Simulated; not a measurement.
Computed with DFT PBE, scalar-relativistic, plane waves, PAW. All cells share a 420 eV cutoff and Γ-centred k meshes spaced at most about 0.3 Å⁻¹ (2π included). No spin polarisation.

These are static total energies at zero pressure.

Two forms of Sr2SnO4 were relaxed alike.

A.

Space group Cmce (No. 64). a = 5.794 Å, b = 12.548 Å, c = 5.911 Å, α = 90.00°, β = 90.00°, γ = 90.00°
| atom | site | symmetry | x | y | z |
| --- | --- | --- | --- | --- | --- |
| Sr | 8f | m.. | 0.5000 | 0.6472 | 0.5148 |
| Sn | 4a | 2/m.. | 0.5000 | 0.0000 | 0.5000 |
| O | 8f | m.. | 0.5000 | 0.8367 | 0.4421 |
| O | 8e | .2. | 0.2500 | 0.9781 | 0.7500 |

B.

Space group I4/mmm (No. 139). a = 4.114 Å, b = 4.114 Å, c = 12.665 Å, α = 90.00°, β = 90.00°, γ = 90.00°
```tsv
atom	site	symmetry	x	y	z
Sr	4e	4mm	0.0000	0.0000	0.3538
Sn	2a	4/mmm	0.0000	0.0000	0.0000
O	4e	4mm	0.0000	0.0000	0.1642
O	4c	mmm.	0.5000	0.0000	0.0000
```

Question: Which is lower in energy, and by how much?

Answer: A is lower, by 12 meV/atom. A has space group Cmce (No. 64), 15.3 Å³/atom and a gap of 2.75 eV on its mesh; B has space group I4/mmm (No. 139), 15.3 Å³/atom and a gap of 2.61 eV. Counting O atoms around Sn and Sr (those within 1.25 times the shortest such distance or 1.15 times the sum of covalent radii; a plus sign parts nearer from farther groups), A has Sr 4+4, Sn 6 and B has Sr 1+8, Sn 6. Origin: A, reached from a Materials Project cell; B, reached from a cell as deposited in COD. Shaken at random and relaxed again, B came back. The higher one, B, is the form on record in the Crystallography Open Database, so temperature, pressure or the functional's error must bridge the margin.

Kohn–Sham gaps at this level usually fall short of measured ones.

The lower-energy form A is the layered Ruddlesden-Popper structure of B with its SnO6 octahedra tilted. Sr is somewhat small for the cavities left by an untilted Sn-O framework, so the straight in-plane Sn-O-Sn links of B hold the Sn-O bonds in compression. Tilting bends these links, lets the bonds lengthen and draws some oxygens closer to Sr while others recede. The wider gap of A fits this picture: bent links probably weaken the coupling that broadens the Sn 5s-O 2p antibonding conduction band, raising its lower edge.

The volumes per atom are practically equal, so pressure has little direct leverage through the volume term. Temperature is the more natural route to B, since soft octahedral rotations favour the untilted, high-symmetry form entropically. The return of B after shaking doesn't establish it as a true local minimum, because the tilt of A enlarges the primitive cell and could not have developed if only B's own cell was shaken.
